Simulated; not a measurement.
A plane-wave DFT run (scalar-relativistic PAW potentials unless the input names others): input and command.

```yaml
crystal:
  lattice:
    - [3.2323762835, 0.0, 0.0]
    - [-1.6161881417, 2.7993199761, 0.0]
    - [0.0, 0.0, 10.6341016722]
  atoms:
    - { symbol: In, position: [0.0, 0.0, 0.9970015179] }
    - { symbol: Ga, position: [0.6666666667, 0.3333333333, 0.2597517607] }
    - { symbol: Ga, position: [0.6666666667, 0.3333333333, 0.7378646101] }
    - { symbol: Ga, position: [0.0, 0.0, 0.4986363568] }
    - { symbol: "N", position: [0.6666666667, 0.3333333333, 0.0804053785] }
    - { symbol: "N", position: [0.6666666667, 0.3333333333, 0.5561010264] }
    - { symbol: "N", position: [0.0, 0.0, 0.3169403975] }
    - { symbol: "N", position: [0.0, 0.0, 0.7950999522] }
basis:
  ecutwfc: 420
  ecutrho_ratio: 1
kpoints:
  mp_grid: { grid: [12, 12, 4] }
hamiltonian:
  xc: pbe
scf:
  occupations: { method: gaussian, width: 0.02 }
  max_iter: 80
output:
  forces: true
  eigenvalues: true
  stress: true
```

```bash
dft run input.yaml --threads 2 --pin off --max-ram 5120MiB --backend cpu --events-out ev --progress --plain --runs-dir out
```

Abridged log:
```
Pseudopotentials: kind: paw
Pseudopotential: In, paw, valence charge 13, recommended cutoff 420 eV (normal)
Pseudopotential: Ga, paw, valence charge 13, recommended cutoff 420 eV (normal)
Pseudopotential: N, paw, valence charge 5, recommended cutoff 420 eV (normal)
Functional definition: PBE
Crystal: 8 atoms, lattice volume = 96.222 Å³
Basis set: ecut = 420 eV, 1919 PW (Γ), exchange–correlation on 32×32×108 points (8 copies of the dense FFT grid, shifted against one another)
Bands: 44, of which v1, the nominal top of the filled ones, is band 36 counted from 1 (35 counted from 0)
Symmetry: 6 space group operations
Space group: P3m1 (ITA 156), of the structure as read, at distance tolerance 4.6e-5 Å
k-points: 69 of 576 (time reversal used)
Initial density: superposition of atomic densities (neutral atoms: chi_scale 0, normalization atom), corrected by the library's trained network
Initial wavefunctions: pseudopotential atomic-orbital guess
Functional: x = pbe(κ = 0.804, μ = 0.21951497), c = pbe(β = 0.06672455)
SCF iter   1: F=—  HF=-18490.817655 eV  |F-HF|=—  |Δ(HF+E_count)|=         —  Δρ=5.97e-3  dr2=2.23e-2  ethr=1.77e-3  ⟨swp⟩=6.4  Hψ=11493  notcnv=0  defer=2
SCF iter   2: F=—  HF=-18490.812018 eV  |F-HF|=—  |Δ(HF+E_count)|=   5.64e-3  Δρ=1.68e-3  dr2=1.44e-3  ethr=3.10e-5  ⟨swp⟩=2.0  Hψ=6380  notcnv=0  defer=245
SCF iter   3: F=—  HF=-18490.812163 eV  |F-HF|=—  |Δ(HF+E_count)|=   1.45e-4  Δρ=1.04e-3  dr2=5.22e-4  ethr=2.00e-6  ⟨swp⟩=2.0  Hψ=5069  notcnv=0  defer=176
automatic band count: iteration 3 solves 43 bands in place of 44: the levels show a gap, and the empty bands left out lie too high to hold charge; the band table lists the bands solved (type scf.n_extra_bands for more)
SCF iter   4: F=—  HF=-18490.812275 eV  |F-HF|=—  |Δ(HF+E_count)|=   1.12e-4  Δρ=2.35e-4  dr2=4.95e-5  ethr=7.25e-7  ⟨swp⟩=2.0  Hψ=4992  notcnv=0  defer=176
SCF iter   5: F=—  HF=-18490.810788 eV  |F-HF|=—  |Δ(HF+E_count)|=   1.49e-3  Δρ=8.54e-5  dr2=4.06e-6  ethr=6.88e-8  ⟨swp⟩=2.0  Hψ=5496  notcnv=0  defer=176
SCF iter   6: F=—  HF=-18490.810796 eV  |F-HF|=—  |Δ(HF+E_count)|=   8.22e-6  Δρ=3.76e-5  dr2=1.29e-6  ethr=5.64e-9  ⟨swp⟩=2.0  Hψ=5275  notcnv=0  defer=176
SCF iter   7: F=—  HF=-18490.810797 eV  |F-HF|=—  |Δ(HF+E_count)|=   1.46e-7  Δρ=1.35e-5  dr2=1.55e-7  ethr=1.79e-9  ⟨swp⟩=2.0  Hψ=5192  notcnv=0  defer=176
SCF iter   8: F=-18490.810797 eV  HF=-18490.810797 eV  |F-HF|=1.75e-8  |Δ(HF+E_count)|=   5.57e-8  Δρ=4.21e-6  dr2=1.11e-8  ethr=1.39e-10  ⟨swp⟩=8.6  Hψ=12064  notcnv=0
SCF 1 converged in 8 iterations: F = -18490.810797 eV  dr2 = 1.11e-8
SCF converged after 8 iterations
Free energy (F): -18490.810797 eV
Harris-Foulkes:  -18490.810797 eV  (|F-HF|=1.75e-8)
Internal energy: -18490.810797 eV  (E = F + TS)
E sigma→0 (E₀):  -18490.810797 eV
Fermi energy:    10.972452 eV
--- Forces (eV/Å), atoms counted from 1 ---
  atom   1  In     0.00000000     0.00000000     0.00373337
  atom   2  Ga     0.00000000     0.00000000     0.90421325
  atom   3  Ga     0.00000000     0.00000000    -0.85258900
  atom   4  Ga     0.00000000     0.00000000     0.06921200
  atom   5  N      0.00000000     0.00000000    -0.09935482
  atom   6  N      0.00000000     0.00000000    -0.01921689
  atom   7  N      0.00000000     0.00000000     0.05936853
  atom   8  N      0.00000000     0.00000000    -0.06517412
--- Stress (GPa, compression-positive) ---
       42.216712       0.000000       0.000000
        0.000000      42.216712       0.000000
        0.000000       0.000000      43.846506
  P = ⅓ Tr σ = 42.7600 GPa (427.600 kbar)
```

Problem. Find the fault.

Solution. The fault is a density cutoff too low for products of the waves, which reach up to 4 times the waves' cutoff (basis.ecutrho_ratio: not typed → 1, the first being the value of the sound run). Setting it back cures it. The log, from which this was withheld above, says: «Warning: basis.ecutrho_ratio = 1 (ecutrho = 420 eV) is below the records' recommended 1680 eV» «settings of this run that can trade accuracy for cost: basis.ecutrho_ratio < 4. Do not mix this run's numbers with those of runs without the same settings; the input reference describes each key» The run converged all the same, with an energy at zero smearing 761 meV/atom below the reference's, pressure 42.76 GPa, largest force 0.904 eV/Å, gap on the mesh 0.91 eV, so convergence alone doesn't show that an input is right. A reference run on usual settings, whose relaxation ended at this geometry, converged, and the end of its own relaxation has pressure 10.91 GPa, largest force 0.006 eV/Å, gap on the mesh 0.81 eV (its cell was held, or driven to that pressure on purpose).

It took 14 s on 2 threads of Arm Neoverse V1, on a shared host, peak memory 0.46 GiB.